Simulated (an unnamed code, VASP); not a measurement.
**FePt3: VASP beside the unnamed code**

```
CELL_PARAMETERS angstrom
3.89099 0.00000 0.00000
0.00000 3.89099 0.00000
0.00000 0.00000 3.89099
ATOMIC_POSITIONS crystal
Fe 0.00000 0.00000 0.00000
Pt 0.00000 0.50000 0.50000
Pt 0.50000 0.50000 0.00000
Pt 0.50000 0.00000 0.50000
```

The cell is a database's computed one.

Alike in both runs: task single point; functional PBE; k mesh 4 × 4 × 4; occupations gaussian, width 0.1 eV; collinear spin.

|  | VASP | unnamed code |
| --- | --- | --- |
| version | VASP 6.6.1 | unnamed code |
| potentials or method | VASP PAW PBE potentials, release 64 (Fe, Pt) | scalar-relativistic, plane waves, PAW |
| plane-wave cutoff (eV) | 520 | 420 |
| valence electrons in the cell | 38 | 70 |

VASP gave:

- gap on the k mesh at the Fermi level (eV): none
- pressure (GPa): 2.9
- net moment per atom (μB): 1.11
- size of the moment on the site where the two differ most (μB): 3.33

Problem. Which values does the unnamed code return?

Solution. gap on the k mesh at the Fermi level (eV): none; pressure (GPa): 3.5; net moment per atom (μB): 1.11; size of the moment on the site where the two differ most (μB): 3.38.

Site moments also hang on the region over which each program counts them. A gap of «none» marks a metal or a gap that the smearing closes. The two sets of potentials don't hold the same shells in valence. The unnamed code warned: «seeded_moment_not_kept».

Caveats: the k mesh is coarse (spacing up to 0.40 Å⁻¹), so the values aren't converged. The runs have no spin-orbit coupling, so splittings on Pt are missing.
